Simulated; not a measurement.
## HgHOF, one structure, two calculations

Cell: a Materials Project structure (computed, not necessarily an observed phase), taken as it stands.

Space group P2_12_12_1 (No. 19); a = 5.0132, b = 6.2176, c = 7.0221 Å.

```csv
site,Wyckoff,site symmetry,x,y,z
Hg,4a,1,0.2510,0.5002,0.1242
H,4a,1,0.6429,0.5042,0.3757
O,4a,1,0.4672,0.5907,0.3750
F,4a,1,0.4021,0.1083,0.6248
```

One atom of each set is listed.

First run. Computed with an electronic-structure code: DFT, PBE, plane waves and PAW, scalar-relativistic, 420 eV cutoff, Γ-centred 5×4×4 k-points, Fermi–Dirac smearing 0.02 eV.

| site | V_zz (10²¹ V/m²) | η |
| --- | --- | --- |
| Hg | -32.7 | 0.32 |
| H | 2.03 | 0.07 |
| O | -7.98 | 0.06 |
| F | 2.48 | 0.72 |

Second run. The same atoms and settings, except that the functional is r2SCAN and the cutoff is 500 eV.

Question: Given the first result, estimate the second.

Answer: 

```csv
site,V_zz,η,change of V_zz
Hg,-39.7,0.27,-6.96
H,1.93,0.08,-0.10
O,-8.00,0.08,-0.02
F,2.36,0.70,-0.12
```

The largest change of V_zz is on Hg, from -32.7 to -39.7. In per cent, |V_zz| changes by +21 on Hg, -5 on H, 0 on O, -5 on F (all sites that start above 0.5).

Spin–orbit coupling is left out, which by the program's warning shifts gradients at and beside heavy atoms such as Hg by some per cent, and by up to a factor of two.
For the second run: At this cell the principal stresses reach 5 GPa in size with r2SCAN, which can matter for small gradients. The largest force is 0.5 eV/Å, so the atoms aren't at the calculated equilibrium and relaxing them would move these values.

Cost: of two timed runs behind this (inputs of 16 atoms), the shorter took 32 s of wall time and the longer 63 s, on one thread of Intel Xeon Platinum 8488C (Sapphire Rapids). Launch command: `dft run input.yaml --threads 1 --pin off --max-ram 2560MiB --backend cpu --events-out ev --progress --plain --runs-dir out`. The hosts were shared, and the program was a development build.
